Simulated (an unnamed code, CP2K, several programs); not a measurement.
Energy against volume for CaC₂ (C2/m) from a database of computed structures, at fixed shape and fractional coordinates, computed by several methods (PBE and r2SCAN, where shown, with plane waves in the unnamed code); the cell shown is that of r2SCAN. With free coordinates or axes held, a curve is too stiff, and on another method's shape its minimum isn't the method's own volume. The symmetry is C2/m (No. 12, monoclinic); conventional cell a = 7.167 Å, b = 3.825 Å, c = 7.397 Å, β = 107.0°, 16.16 Å³ an atom. Ca has 9 C at 2.56–2.92 Å; C has 1 C at 1.25 Å and 4 Ca at 2.60–2.78 Å; C has 1 C at 1.25 Å and 5 Ca at 2.56–2.92 Å. Calculated for a static, non-magnetic cell. Energies count from each curve's lowest point; fits are third-order Birch-Murnaghan.

Space group C2/m (No. 12). a = 7.167 Å, b = 3.825 Å, c = 7.397 Å, α = 90.00°, β = 107.04°, γ = 90.00°
```json
{"atom": "Ca", "site": "4i", "symmetry": "m", "x": "0.7969", "y": "0.0000", "z": "0.7534"}
{"atom": "C", "site": "4i", "symmetry": "m", "x": "0.5793", "y": "0.5000", "z": "0.5641"}
{"atom": "C", "site": "4i", "symmetry": "m", "x": "0.9519", "y": "0.5000", "z": "0.0582"}
```

r2SCAN, on the shape of its own relaxed cell:
```csv
V (Å³/atom),E (meV/atom)
15.187,19.50
15.672,4.61
16.157,0.00
16.642,4.28
17.126,16.26
```
V₀ = 16.15 Å³ an atom and B₀ = 98 GPa.

PBE/SZV (CP2K), on the shape of the cell shown:
```
V (Å³/atom)  E (meV/atom)
     14.218        157.90
     15.187         52.44
     16.157          4.67
     17.126          0.00
     18.096         27.56
```
V₀ = 16.76 Å³ an atom and B₀ = 102 GPa.

light PBE (260 eV and a coarse mesh), on the shape of the cell shown:
```tsv
V (Å³/atom)	E (meV/atom)
14.864	53.71
15.511	20.15
16.157	3.69
16.803	0.00
17.449	14.02
18.096	37.43
```
The points scatter about the fit by more than 0.3 meV an atom, since at so low a cutoff the number of plane waves jumps with the volume, so no fit is quoted.

PBE/DZVP (CP2K), on the shape of the cell shown:
```tsv
V (Å³/atom)	E (meV/atom)
14.218	103.54
15.187	27.51
16.157	0.00
17.126	9.07
18.096	45.85
```
V₀ = 16.36 Å³ an atom and B₀ = 96 GPa.

PBE, on the shape of its own relaxed cell:

| V (Å³/atom) | E (meV/atom) |
| --- | --- |
| 15.355 | 18.83 |
| 15.845 | 4.52 |
| 16.335 | 0.00 |
| 16.825 | 3.99 |
| 17.315 | 15.34 |

V₀ = 16.34 Å³ an atom and B₀ = 92 GPa.

Wall times with 6 atoms in the input, where recorded: PBE single point in the unnamed code (11 runs), 0.65 to 3 s each; r2SCAN single point in the unnamed code (5 runs), 7.4 to 9.1 s each. They ran on 2 threads of Arm Neoverse V1. The times give a sense of scale, and aren't a controlled comparison. The hosts were shared, so the times are rough. The unnamed code was a development build.
